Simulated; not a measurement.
MgSe, DFT, PBE, all-electron LAPW, scalar-relativistic, run on 1 thread of Arm Neoverse V1 on a shared host.

Structure from Materials Project entry mp-1018040 (possibly hypothetical), not relaxed further. The listed cell was then made from it by scaling, straining or moving an atom.

Command: `dft run input.yaml --threads 1 --pin off --max-ram 6144MiB --backend cpu --events-out ev --progress --plain --runs-dir out`

```yaml
crystal:
  lattice:
    - [4.2214672133, 0.0, 0.0]
    - [-2.1107336067, 3.655897848, 0.0]
    - [0.0, 0.0, 6.7485506517]
  atoms:
    - { symbol: Mg, position: [0.6666666667, 0.3333333333, 0.49831224] }
    - { symbol: Mg, position: [0.3333333333, 0.6666666667, 0.99831224] }
    - { symbol: Se, position: [0.6666666667, 0.3333333333, 0.87668776] }
    - { symbol: Se, position: [0.3333333333, 0.6666666667, 0.37668776] }
kpoints:
  mp_grid: { grid: [7, 7, 4] }
  band_path:
    path:
      - [0.0, 0.0, 0.0]
      - [0.5, 0.0, 0.0]
      - [0.3333333333, 0.3333333333, 0.0]
      - [0.0, 0.0, 0.0]
      - [0.0, 0.0, 0.5]
      - [0.5, 0.0, 0.5]
      - [0.3333333333, 0.3333333333, 0.5]
      - [0.0, 0.0, 0.5]
      - [0.5, 0.0, 0.5]
    npoints: 5
scf:
  occupations: { method: fermi_dirac, width: 0.01 }
hamiltonian:
  xc: pbe
  pseudopotentials: { kind: all_electron, lapw: { basis_error: 0.0005 } }
output:
  forces: true
  stress: true
  eigenvalues: true
```

(1) How large is the problem that the program sets up?

(2) About how long does it take, and how much memory does it use?

Answers

(1) 24 irreducible k-points, 965 plane waves at Γ, 41 bands.

(2) 60 s of wall time for 8 SCF iterations, with a peak of 0.37 GiB. Times on shared machines scatter by tens of per cent.
